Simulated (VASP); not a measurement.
# PbTe in VASP: relaxing the cell with several functionals, part 1 of 2

Cell and atoms of PbTe (rocksalt) are relaxed with PBE, PBEsol and LDA. The results are then set beside those of the unnamed code from the same starts.

Code: VASP 6.6.1. PAW datasets, plane waves, zero pressure. No spin polarisation and no zero-point or thermal motion.

**Experimental background.**

“Correlated local dipoles in PbTe”, 2017, arxiv:1709.02863 reports, for a bulk crystal of TePb at 293 K: lattice constant a 6.4626 ± 0.0001 Å.

The results are compared with them further down.

## (1) The system as given

The symmetry is Fm-3m (No. 225, cubic); conventional cell a = 6.033 Å, 27.45 Å³ an atom. Pb has 6 Te at 3.02 Å; Te has 6 Pb at 3.02 Å.

The structure in full:

```cif
data_structure
_symmetry_space_group_name_H-M 'Fm-3m'
_symmetry_Int_Tables_number 225
_cell_length_a 6.0333
_cell_length_b 6.0333
_cell_length_c 6.0333
_cell_angle_alpha 90.000
_cell_angle_beta 90.000
_cell_angle_gamma 90.000
_cell_volume 219.62
loop_
_atom_site_label
_atom_site_type_symbol
_atom_site_symmetry_multiplicity
_atom_site_Wyckoff_symbol
_atom_site_fract_x
_atom_site_fract_y
_atom_site_fract_z
_atom_site_occupancy
Pb1 Pb 4 a 0.00000 0.00000 0.00000 1
Te1 Te 4 b 0.50000 0.00000 0.00000 1
```

## (2) PBE: cell and atoms

The input, INCAR:

```
ENCUT = 600.000000
SIGMA = 0.020000
EDIFF = 1.00e-07
EDIFFG = -5.00e-03
GGA = PE
PREC = Accurate
IBRION = 2
ISIF = 3
ISMEAR = -1
NBANDS = 17
NELM = 120
NSW = 40
LASPH = .TRUE.
LCHARG = .FALSE.
LWAVE = .FALSE.
LREAL = .FALSE.
```

The input, KPOINTS:

```
KPOINTS created by Atomic Simulation Environment
0
Gamma
6 6 6
0 0 0
```

The input, POSCAR:

```
Pb Te
 1.0000000000000000
     0.0000000000000000    3.0166510000000000    3.0166510000000000
     3.0166510000000000    0.0000000000000000    3.0166510000000000
     3.0166510000000000    3.0166510000000000    0.0000000000000000
 Pb  Te
   1   1
Cartesian
  0.0000000000000000  0.0000000000000000  0.0000000000000000
  3.0166510000000000  3.0166510000000000  3.0166510000000000
```

The run uses the recommended PBE PAW datasets (20 valence electrons a neutral cell).

The run is started by

```console
mpirun -np 1 vasp_std
```

The first run moved the cell so far that it was started again from its end, on a fresh basis. The second run's POSCAR:

```
Pb Te
 1.0000000000000000
     0.0000000000000000    3.2832057383625601    3.2832057383625601
     3.2832057383625601    0.0000000000000000    3.2832057383625601
     3.2832057383625601    3.2832057383625601    0.0000000000000000
 Pb  Te
   1   1
Cartesian
  0.0000000000000000  0.0000000000000000  0.0000000000000000
  3.2832057383625601  3.2832057383625601  3.2832057383625601
```

The files below are the second run's.

Printed to the terminal (iteration lines stand in OSZICAR):

```text
POSCAR found type information on POSCAR PbTe
 POSCAR found :  2 types and       2 ions
 LDA part: xc-table for (Slater+PW92), standard interpolation
 POSCAR, INCAR and KPOINTS ok, starting setup
 FFT: planning ... GRIDC
 FFT: planning ... GRID_SOFT
 FFT: planning ... GRID
 WAVECAR not read
 WARNING: random wavefunctions but no delay for mixing, default for NELMDL
 entering main loop
 curvature:   0.00 expect dE= 0.000E+00 dE for cont linesearch  0.000E+00
 search vector abs. value=  0.236E-04
 bond charge predicted
 reached required accuracy - stopping structural energy minimisation
```

OSZICAR:

```text
N       E                     dE             d eps       ncg     rms          rms(c)
DAV:   1     0.156315652282E+03    0.15632E+03   -0.98997E+03   552   0.124E+03
DAV:   2     0.308604147021E+01   -0.15323E+03   -0.14945E+03   583   0.313E+02
DAV:   3    -0.738274740515E+01   -0.10469E+02   -0.10419E+02   695   0.865E+01
DAV:   4    -0.765758675937E+01   -0.27484E+00   -0.27473E+00   717   0.157E+01
DAV:   5    -0.766791294593E+01   -0.10326E-01   -0.10325E-01   803   0.267E+00    0.303E+00
DAV:   6    -0.752549301797E+01    0.14242E+00   -0.32056E-01   787   0.375E+00    0.184E+00
DAV:   7    -0.752169649372E+01    0.37965E-02   -0.88884E-02   660   0.139E+00    0.900E-01
DAV:   8    -0.752411219699E+01   -0.24157E-02   -0.11070E-02   653   0.106E+00    0.184E-01
DAV:   9    -0.752383182449E+01    0.28037E-03   -0.18577E-03   825   0.444E-01    0.786E-02
DAV:  10    -0.752388326662E+01   -0.51442E-04   -0.19310E-04   607   0.993E-02    0.189E-02
DAV:  11    -0.752388757098E+01   -0.43044E-05   -0.52951E-05   758   0.622E-02    0.158E-02
DAV:  12    -0.752388710636E+01    0.46461E-06   -0.37071E-06   621   0.968E-03    0.115E-02
DAV:  13    -0.752388632442E+01    0.78194E-06   -0.10985E-06   680   0.704E-03    0.264E-03
DAV:  14    -0.752388639258E+01   -0.68163E-07   -0.48566E-07   669   0.471E-03
   1 F= -.75238864E+01 E0= -.75238864E+01  d E =-.752389E+01
       N       E                     dE             d eps       ncg     rms          rms(c)
DAV:   1    -0.752420294361E+01   -0.31662E-03   -0.93688E-03   686   0.146E+00    0.930E-02
DAV:   2    -0.752394362049E+01    0.25932E-03   -0.49319E-04   698   0.346E-01    0.347E-02
DAV:   3    -0.752389642658E+01    0.47194E-04   -0.19097E-04   694   0.195E-01    0.683E-03
DAV:   4    -0.752389561446E+01    0.81212E-06   -0.32207E-06   562   0.168E-02    0.507E-03
DAV:   5    -0.752389427461E+01    0.13398E-05   -0.89426E-07   677   0.853E-03    0.134E-03
DAV:   6    -0.752389432023E+01   -0.45617E-07   -0.79427E-08   292   0.446E-03
   2 F= -.75238943E+01 E0= -.75238943E+01  d E =-.792764E-05
```

Parts of OUTCAR:

```text
k-points           NKPTS =     16   k-points in BZ     NKDIM =     16   number of bands    NBANDS=     17

   NELECT =      20.0000    total number of electrons

   dimension x,y,z NGX =    40 NGY =   40 NGZ =   40
   dimension x,y,z NGXF=    80 NGYF=   80 NGZF=   80

  energy-cutoff  :      600.00
  volume of cell :       70.87
      direct lattice vectors                 reciprocal lattice vectors
    -0.000000000  3.284637395  3.284637395    -0.152223804  0.152223804  0.152223804
     3.284637395  0.000000000  3.284637395     0.152223804 -0.152223804  0.152223804
     3.284637395  3.284637395  0.000000000     0.152223804  0.152223804 -0.152223804

 k-points in reciprocal lattice and weights: KPOINTS created by Atomic Simulation Env
   0.00000000  0.00000000  0.00000000       0.005
   0.16666667  0.00000000  0.00000000       0.037
   0.33333333  0.00000000  0.00000000       0.037
   0.50000000  0.00000000  0.00000000       0.019
   0.16666667  0.16666667  0.00000000       0.028
   0.33333333  0.16666667  0.00000000       0.111
   0.50000000  0.16666667  0.00000000       0.111
  -0.33333333  0.16666667  0.00000000       0.111
[... 8 more k-points ...]

 E-fermi :   5.4047

 k-point     1 :       0.0000    0.0000    0.0000
  band No.  band energies     occupation
      1     -11.6488      2.00000
      2     -11.6488      2.00000
      3     -11.6431      2.00000
      4     -11.6431      2.00000
      5     -11.6431      2.00000
      6      -6.6193      2.00000
      7      -0.7160      2.00000
      8       3.8395      2.00000
      9       3.8395      2.00000
     10       3.8395      2.00000
     11       9.0206      0.00000
     12       9.0206      0.00000
     13       9.0206      0.00000
     14      10.9094      0.00000
     15      10.9094      0.00000
     16      10.9094      0.00000
     17      12.4043      0.00000

 k-point     2 :       0.1667    0.0000    0.0000
  band No.  band energies     occupation
      1     -11.6513      2.00000
      2     -11.6513      2.00000
      3     -11.6425      2.00000
      4     -11.6399      2.00000
      5     -11.6399      2.00000
      6      -6.3995      2.00000
      7      -1.3364      2.00000
      8       3.9068      2.00000
      9       3.9068      2.00000
     10       4.1527      2.00000
     11       7.8973      0.00000
     12       8.1522      0.00000
     13       8.1522      0.00000
     14      10.7762      0.00000
     15      11.3965      0.00000
     16      11.3965      0.00000
     17      13.8790      0.00000

 k-point     3 :       0.3333    0.0000    0.0000
  band No.  band energies     occupation
      1     -11.6574      2.00000
      2     -11.6574      2.00000
      3     -11.6413      2.00000
      4     -11.6326      2.00000
      5     -11.6326      2.00000
      6      -5.8052      2.00000
      7      -2.5719      2.00000
      8       4.1062      2.00000
      9       4.1062      2.00000
     10       4.6563      2.00000
     11       6.5106      0.00000
     12       6.9363      0.00000
     13       6.9363      0.00000
     14      11.6560      0.00000
     15      12.7118      0.00000
     16      12.7118      0.00000
     17      15.7511      0.00000

 k-point     4 :       0.5000    0.0000    0.0000
  band No.  band energies     occupation
      1     -11.6604      2.00000
      2     -11.6604      2.00000
      3     -11.6408      2.00000
      4     -11.6288      2.00000
      5     -11.6288      2.00000
      6      -5.3106      2.00000
      7      -3.3380      2.00000
      8       4.2656      2.00000
      9       4.2656      2.00000
     10       4.9946      2.00000
     11       5.8267      0.00000
     12       6.3899      0.00000
     13       6.3899      0.00000
     14      13.3362      0.00000
     15      14.1338      0.00000
     16      14.2576      0.00000
     17      14.2576      0.00000

[... the tables of k-points 5 to 16 left out ...]

  Total       -0.0047866     -0.0047866     -0.0047866      0.0000000     -0.0000000      0.0000000
  in kB       -0.1082040     -0.1082040     -0.1082040      0.0000000     -0.0000000      0.0000000
  external PRESSURE =      -0.1082040 kB  Pullay stress =       0.0000000 kB

 POSITION                                       TOTAL-FORCE (eV/Angst)
 -----------------------------------------------------------------------------------
     -0.00000      3.28464      3.28464         0.000000      0.000000      0.000000
      3.28464      3.28464      3.28464        -0.000000     -0.000000     -0.000000
 -----------------------------------------------------------------------------------
    total drift:                               -0.000000     -0.000000     -0.000000

  FREE ENERGIE OF THE ION-ELECTRON SYSTEM (eV)
  ---------------------------------------------------
  free  energy   TOTEN  =        -7.5238943202 eV

  energy  without entropy=       -7.5238943202  energy(sigma->0) =       -7.52389432
```

CONTCAR

```
Pb Te
   1.00000000000000
    -0.0000000000000000    3.2846373953129140    3.2846373953129140
     3.2846373953129140    0.0000000000000000    3.2846373953129140
     3.2846373953129140    3.2846373953129140    0.0000000000000000
  Pb              Te
     1     1
Direct
     1.0000000000000000    0.0000000000000000    0.0000000000000000
     0.5000000000000000    0.5000000000000000    0.5000000000000000

  0.00000000E+00  0.00000000E+00  0.00000000E+00
  0.00000000E+00  0.00000000E+00  0.00000000E+00
```

Hardware: 1 MPI rank of Intel Xeon Platinum 8488C, shared host.

The path of the relaxation:

| step | energy change (meV/atom) | largest force (eV/Å) | pressure (GPa) | volume (Å³/atom) |
| --- | --- | --- | --- | --- |
| 1 | 0.0 | 0.0000 | 0.04 | 35.391 |
| 2 | 0.0 | 0.0000 | -0.01 | 35.437 |

```
                       before   after    change
                a (Å)   6.033   6.569   +8.88 %
     volume (Å³/atom)  27.452  35.437  +29.09 %
shortest distance (Å)   3.017   3.285   +8.88 %
          space group   Fm-3m   Fm-3m      same
```

## (3) Relaxation with PBEsol

This run has another start. The cell comes from an earlier relaxation with PBE in another program.

INCAR, as its differences from that of step 2:

```diff
@@ -4,3 +4,3 @@
 EDIFFG = -5.00e-03
-GGA = PE
+GGA = PS
 PREC = Accurate
```

KPOINTS is that of step 2.

The input, POSCAR:

```
Pb Te
 1.0000000000000000
     0.0000000000000000    3.2846542105862091    3.2846542105862091
     3.2846542105862091    0.0000000000000000    3.2846542105862091
     3.2846542105862091    3.2846542105862091    0.0000000000000000
 Pb  Te
   1   1
Cartesian
  0.0000000000000000 -0.0000000000000000 -0.0000000000000000
  3.2846542105862091  3.2846542105862091  3.2846542105862091
```

The run is started by

```console
mpirun -np 1 vasp_std
```

The first run moved the cell so far that it was started again from its end, on a fresh basis. The second run's POSCAR:

```
Pb Te
 1.0000000000000000
     0.0000000000000000    3.2220081952482582    3.2220081952482582
     3.2220081952482582    0.0000000000000000    3.2220081952482582
     3.2220081952482582    3.2220081952482582    0.0000000000000000
 Pb  Te
   1   1
Cartesian
  0.0000000000000000  0.0000000000000000  0.0000000000000000
  3.2220081952482582  3.2220081952482582  3.2220081952482582
```

The files below are the second run's.

Printed to the terminal (iteration lines stand in OSZICAR):

```text
POSCAR found type information on POSCAR PbTe
 POSCAR found :  2 types and       2 ions
 -----------------------------------------------------------------------------
|                                                                             |
|                                                                             |
|     You enforced a specific xc type in the INCAR file but a different       |
|     I HOPE YOU KNOW WHAT YOU ARE DOING!                                     |
|                                                                             |
 -----------------------------------------------------------------------------

 LDA part: xc-table for (Slater+PW92), standard interpolation
 POSCAR, INCAR and KPOINTS ok, starting setup
 FFT: planning ... GRIDC
 FFT: planning ... GRID_SOFT
 FFT: planning ... GRID
 WAVECAR not read
 WARNING: random wavefunctions but no delay for mixing, default for NELMDL
 entering main loop
 curvature:   0.00 expect dE= 0.000E+00 dE for cont linesearch  0.000E+00
 search vector abs. value=  0.697E-08
 reached required accuracy - stopping structural energy minimisation
```

OSZICAR:

```text
N       E                     dE             d eps       ncg     rms          rms(c)
DAV:   1     0.154787746233E+03    0.15479E+03   -0.10035E+04   544   0.128E+03
DAV:   2     0.270111596949E+01   -0.15209E+03   -0.14822E+03   546   0.311E+02
DAV:   3    -0.809280354255E+01   -0.10794E+02   -0.10738E+02   733   0.873E+01
DAV:   4    -0.836688041552E+01   -0.27408E+00   -0.27396E+00   688   0.154E+01
DAV:   5    -0.837798790033E+01   -0.11107E-01   -0.11107E-01   801   0.282E+00    0.345E+00
DAV:   6    -0.826590355003E+01    0.11208E+00   -0.23890E-01   800   0.372E+00    0.214E+00
DAV:   7    -0.825994871194E+01    0.59548E-02   -0.71120E-02   696   0.141E+00    0.887E-01
DAV:   8    -0.826025732741E+01   -0.30862E-03   -0.81930E-03   686   0.915E-01    0.127E-01
DAV:   9    -0.826018732425E+01    0.70003E-04   -0.10641E-03   800   0.334E-01    0.469E-02
DAV:  10    -0.826018340594E+01    0.39183E-05   -0.10479E-04   712   0.906E-02    0.219E-02
DAV:  11    -0.826018512305E+01   -0.17171E-05   -0.25534E-05   730   0.376E-02    0.150E-02
DAV:  12    -0.826018503442E+01    0.88629E-07   -0.15396E-06   636   0.857E-03    0.988E-03
DAV:  13    -0.826018474771E+01    0.28671E-06   -0.22023E-07   616   0.354E-03    0.476E-03
DAV:  14    -0.826018476442E+01   -0.16709E-07   -0.24033E-07   502   0.445E-03
   1 F= -.82601848E+01 E0= -.82601848E+01  d E =-.826018E+01
```

Parts of OUTCAR:

```text
k-points           NKPTS =     16   k-points in BZ     NKDIM =     16   number of bands    NBANDS=     17

   NELECT =      20.0000    total number of electrons

   dimension x,y,z NGX =    36 NGY =   36 NGZ =   36
   dimension x,y,z NGXF=    72 NGYF=   72 NGZF=   72

  energy-cutoff  :      600.00
  volume of cell :       66.90
      direct lattice vectors                 reciprocal lattice vectors
     0.000000000  3.222008195  3.222008195    -0.155182721  0.155182721  0.155182721
     3.222008195  0.000000000  3.222008195     0.155182721 -0.155182721  0.155182721
     3.222008195  3.222008195  0.000000000     0.155182721  0.155182721 -0.155182721

 k-points in reciprocal lattice and weights: KPOINTS created by Atomic Simulation Env
   0.00000000  0.00000000  0.00000000       0.005
   0.16666667  0.00000000  0.00000000       0.037
   0.33333333  0.00000000  0.00000000       0.037
   0.50000000  0.00000000  0.00000000       0.019
   0.16666667  0.16666667  0.00000000       0.028
   0.33333333  0.16666667  0.00000000       0.111
   0.50000000  0.16666667  0.00000000       0.111
  -0.33333333  0.16666667  0.00000000       0.111
[... 8 more k-points ...]

 E-fermi :   5.8940

 k-point     1 :       0.0000    0.0000    0.0000
  band No.  band energies     occupation
      1     -11.0765      2.00000
      2     -11.0765      2.00000
      3     -11.0648      2.00000
      4     -11.0648      2.00000
      5     -11.0648      2.00000
      6      -6.5353      2.00000
      7      -0.0258      2.00000
      8       4.2031      2.00000
      9       4.2031      2.00000
     10       4.2031      2.00000
     11       9.6344      0.00000
     12       9.6344      0.00000
     13       9.6344      0.00000
     14      11.3069      0.00000
     15      11.3069      0.00000
     16      11.3069      0.00000
     17      12.7724      0.00000

 k-point     2 :       0.1667    0.0000    0.0000
  band No.  band energies     occupation
      1     -11.0799      2.00000
      2     -11.0799      2.00000
      3     -11.0642      2.00000
      4     -11.0608      2.00000
      5     -11.0608      2.00000
      6      -6.2953      2.00000
      7      -0.7722      2.00000
      8       4.2753      2.00000
      9       4.2753      2.00000
     10       4.6001      2.00000
     11       8.4237      0.00000
     12       8.6856      0.00000
     13       8.6856      0.00000
     14      11.1319      0.00000
     15      11.8201      0.00000
     16      11.8201      0.00000
     17      14.4755      0.00000

 k-point     3 :       0.3333    0.0000    0.0000
  band No.  band energies     occupation
      1     -11.0880      2.00000
      2     -11.0880      2.00000
      3     -11.0630      2.00000
      4     -11.0514      2.00000
      5     -11.0514      2.00000
      6      -5.6386      2.00000
      7      -2.1978      2.00000
      8       4.4929      2.00000
      9       4.4929      2.00000
     10       5.1769      2.00000
     11       6.9671      0.00000
     12       7.3815      0.00000
     13       7.3815      0.00000
     14      12.0843      0.00000
     15      13.1928      0.00000
     16      13.1928      0.00000
     17      16.5296      0.00000

 k-point     4 :       0.5000    0.0000    0.0000
  band No.  band energies     occupation
      1     -11.0922      2.00000
      2     -11.0922      2.00000
      3     -11.0626      2.00000
      4     -11.0466      2.00000
      5     -11.0466      2.00000
      6      -5.0718      2.00000
      7      -3.0814      2.00000
      8       4.6715      2.00000
      9       4.6715      2.00000
     10       5.5690      2.00000
     11       6.2194      0.00000
     12       6.7919      0.00000
     13       6.7919      0.00000
     14      13.8664      0.00000
     15      14.7817      0.00000
     16      14.8047      0.00000
     17      14.8047      0.00000

[... the tables of k-points 5 to 16 left out ...]

  Total       -0.0003081     -0.0003081     -0.0003081     -0.0000000      0.0000000      0.0000000
  in kB       -0.0073790     -0.0073790     -0.0073790     -0.0000000      0.0000000      0.0000000
  external PRESSURE =      -0.0073790 kB  Pullay stress =       0.0000000 kB

 POSITION                                       TOTAL-FORCE (eV/Angst)
 -----------------------------------------------------------------------------------
      0.00000      0.00000      0.00000         0.000000      0.000000     -0.000000
      3.22201      3.22201      3.22201        -0.000000     -0.000000      0.000000
 -----------------------------------------------------------------------------------
    total drift:                               -0.000000      0.000000      0.000000

  FREE ENERGIE OF THE ION-ELECTRON SYSTEM (eV)
  ---------------------------------------------------
  free  energy   TOTEN  =        -8.2601847644 eV

  energy  without entropy=       -8.2601847622  energy(sigma->0) =       -8.26018476
```

CONTCAR

```
Pb Te
   1.00000000000000
     0.0000000000000000    3.2220081952482582    3.2220081952482582
     3.2220081952482582    0.0000000000000000    3.2220081952482582
     3.2220081952482582    3.2220081952482582    0.0000000000000000
  Pb              Te
     1     1
Direct
     0.0000000000000000    0.0000000000000000    0.0000000000000000
     0.5000000000000000    0.5000000000000000    0.5000000000000000

  0.00000000E+00  0.00000000E+00  0.00000000E+00
  0.00000000E+00  0.00000000E+00  0.00000000E+00
```

Hardware: 1 MPI rank of Intel Xeon Platinum 8488C, shared host.

```
                       before   after   change
                a (Å)   6.569   6.444  -1.91 %
     volume (Å³/atom)  35.438  33.449  -5.61 %
shortest distance (Å)   3.285   3.222  -1.91 %
          space group   Fm-3m   Fm-3m     same
```

(Continued in part 2 of 2.)

Wall time of the runs with 2 atoms in the input: LDA relaxation, 15 s; PBEsol relaxation, 20 s; PBE relaxation, 42 s. They ran on one MPI rank of Intel Xeon Platinum 8488C. The times give a sense of scale, and aren't a controlled comparison. The machines were shared, so the times are rough.
